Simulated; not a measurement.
**HfPt: strain energy, fitted**

HfPt, Pm-3m, a = 3.335 Å. The structure is a COD entry; whether it is the stable form wasn't checked. The program: PBE, PAW, 420 eV, Γ-centred 12×12×12 mesh on 2 atoms, Gaussian smearing 0.10 eV; no spin polarisation. Series: biaxial strain in the a-b plane, c and atoms relaxed; x is the strain in per cent. y is the free energy over the unstrained cell, V0 = 18.540 Å³/atom.

| x (%) | y (meV/atom) |
| --- | --- |
| -4.5 | ? |
| -3.0 | 6.46 |
| -1.5 | 1.99 |
| 0.0 | 0.00 |
| 1.5 | 2.90 |
| 3.0 | 10.61 |
| 4.5 | 21.21 |

Q: Fit y = c2 x² + c3 x³ to the other rows, turn c2 into a modulus, and predict the missing energy.

A: Least squares on the rows shown. y = 0.88786 x² + 0.041855 x³. In eV per unit strain² c2 is 8.879; M is the biaxial modulus (E = M V0 ε²): 8.879 × 160.2 / (18.540) = 77 GPa. With a term in x⁴ added, the coefficient of x² becomes 1.146, 29 % more, which shows how far this figure hangs on the form. At x = -4.5 the fit asked for gives 14.17 meV/atom. The run gave 17.92 meV/atom, so the fit is 3.75 meV/atom too low, 18 % of the span of the series, against an rms of 0.81 meV/atom on the fitted rows. The row lies outside the fitted range. With a term in x⁴ added, a fit to the same known rows predicts 7.08 meV/atom, further off still.

Spin–orbit coupling is left out, which can shift energies with elements as heavy as these.

Wall time of the runs with 2 atoms in the input, where recorded: PBE single point, 5.6 s; PBE cell relaxation (6 runs), 39 to 74 s each. They ran on one thread (processor not recorded). This isn't a like-for-like benchmark. The program was a development build.
